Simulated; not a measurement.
# Frozen normal mode in Si

Level of theory: DFT PBE, scalar-relativistic, plane waves, PAW. Cutoff 420 eV, Γ-centred 10×6×6 k-points, Gaussian smearing of 0.05 eV. No spin polarisation. Energies are free energies at this smearing, counted from the undisturbed cell; pressure is positive in compression.

The undisturbed cell (relaxed at this level; this form isn't the usual structure):

```
Si
1.0
    -3.85128    0.00000    0.00000
     0.00000    0.00000   -6.36502
     0.00000   -6.67061    0.00000
Si
8
Direct
  0.50000 0.93707 0.16667
  0.00000 0.93707 0.66667
  0.00000 0.43707 0.33333
  0.50000 0.43707 0.83333
  0.50000 0.56293 0.16667
  0.00000 0.56293 0.66667
  0.00000 0.06293 0.33333
  0.50000 0.06293 0.83333
```

A zone-centre mode of this cell is frozen in: each atom moves by x times its row below, so x is the largest displacement.
```
atom ux uy uz
 Si1  -1.000  0.000  0.000
 Si2   1.000  0.000  0.000
 Si3  -1.000  0.000  0.000
 Si4   1.000  0.000  0.000
 Si5   1.000  0.000  0.000
 Si6  -1.000  0.000  0.000
 Si7   1.000  0.000  0.000
 Si8  -1.000  0.000  0.000
```

| x (Å) | ΔE (meV/cell) |
| --- | --- |
| -0.2000 | 3797.7 |
| -0.1000 | 932.4 |
| 0.0000 | 0.0 |
| 0.0250 | 57.8 |
| 0.0500 | 231.5 |
| 0.0750 | 522.5 |
| 0.1250 | 1463.8 |
| 0.1500 | 2118.1 |
| 0.1750 | 2895.5 |

Problem. Predict the force along the mode (eV/Å) at each point.

Solution.
| x (Å) | force along the mode (eV/Å) |
| --- | --- |
| -0.2000 | 38.65 |
| -0.1000 | 18.81 |
| 0.0000 | 0.00 |
| 0.0250 | -4.63 |
| 0.0500 | -9.28 |
| 0.0750 | -14.00 |
| 0.1250 | -23.72 |
| 0.1500 | -28.62 |
| 0.1750 | -33.58 |

Cost: 9 runs of about 4.2 core-minutes in all, on Intel Xeon Processor @ 2.70GHz (shared hosts).